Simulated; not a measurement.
Density of states of Ti3O (P312, a = 5.131 Å, b = 5.131 Å, c = 14.222 Å, α = 90.00°, β = 90.00°, γ = 120.00°), in states per eV and primitive cell, averaged over bins of 0.4 eV. Theory: DFT r2SCAN, scalar-relativistic, plane waves, PAW.

Plane waves to 500 eV, a k mesh through Γ of 12×12×4 on the computed 24-atom cell and Gaussian smearing (0.10 eV); no spin polarisation.

The cell is relaxed at this level. The states (both spins) are summed by tetrahedra on a 18×18×6 mesh at the self-consistent density. Energies are bin centres; the table starts no lower than −8 eV and ends at 6 eV, or lower where the solved bands end.

It is a metal at this level.

| E − E_F (eV) | total | Ti 3d | O 2p | Ti 4s | O 2s |
| --- | --- | --- | --- | --- | --- |
| -7.85 | 27.06 | 3.77 | 19.97 | 2.42 | 0.03 |
| -7.45 | 25.55 | 3.78 | 19.82 | 1.31 | 0.02 |
| -7.05 | 20.09 | 3.25 | 15.90 | 0.53 | 0.03 |
| -6.65 | 8.29 | 1.38 | 6.79 | 0.02 | 0.00 |
| -6.25 | 0.00 | 0.00 | 0.00 | 0.00 | 0.00 |
| -5.85 | 0.00 | 0.00 | 0.00 | 0.00 | 0.00 |
| -5.45 | 0.00 | 0.00 | 0.00 | 0.00 | 0.00 |
| -5.05 | 0.08 | 0.00 | 0.00 | 0.05 | 0.01 |
| -4.65 | 0.65 | 0.07 | 0.04 | 0.40 | 0.05 |
| -4.25 | 1.26 | 0.18 | 0.10 | 0.75 | 0.07 |
| -3.85 | 2.09 | 0.36 | 0.20 | 1.22 | 0.09 |
| -3.45 | 3.48 | 0.78 | 0.32 | 2.01 | 0.09 |
| -3.05 | 5.73 | 1.64 | 0.45 | 3.25 | 0.05 |
| -2.65 | 6.22 | 2.49 | 0.31 | 3.05 | 0.05 |
| -2.25 | 14.40 | 9.29 | 0.45 | 4.05 | 0.04 |
| -1.85 | 21.40 | 16.78 | 0.59 | 3.04 | 0.04 |
| -1.45 | 31.23 | 25.92 | 0.64 | 2.86 | 0.09 |
| -1.05 | 29.53 | 25.53 | 0.61 | 1.59 | 0.11 |
| -0.65 | 21.59 | 18.57 | 0.43 | 1.11 | 0.07 |
| -0.25 | 10.74 | 9.96 | 0.12 | 0.28 | 0.03 |
| 0.15 | 14.48 | 13.37 | 0.13 | 0.38 | 0.09 |
| 0.55 | 17.67 | 16.47 | 0.19 | 0.38 | 0.05 |
| 0.95 | 28.97 | 27.54 | 0.35 | 0.43 | 0.04 |
| 1.35 | 25.59 | 24.32 | 0.72 | 0.16 | 0.05 |
| 1.75 | 30.29 | 28.39 | 1.21 | 0.22 | 0.07 |
| 2.15 | 34.81 | 32.51 | 1.45 | 0.28 | 0.13 |
| 2.55 | 33.81 | 31.60 | 1.22 | 0.35 | 0.22 |
| 2.95 | 44.92 | 42.20 | 1.21 | 0.53 | 0.50 |

The columns after the total are the main Löwdin projections on the occupied valence shells of the potentials; 2 others are left out. The rest of the total lies in those, in shells that are empty in the free atom, which aren't projected, and between the atoms.

Spin polarisation was left out, and a magnetic state may lie lower.

A ferromagnetic start lost its moments in a first run, so spin was left out; other magnetic orders weren't tried.

Whether Ti3O exists in this form wasn't checked.

Cost: one of the runs behind this (2 atoms in its input), took 15 s of wall time on 4 threads (processor not recorded). The program was a development build.
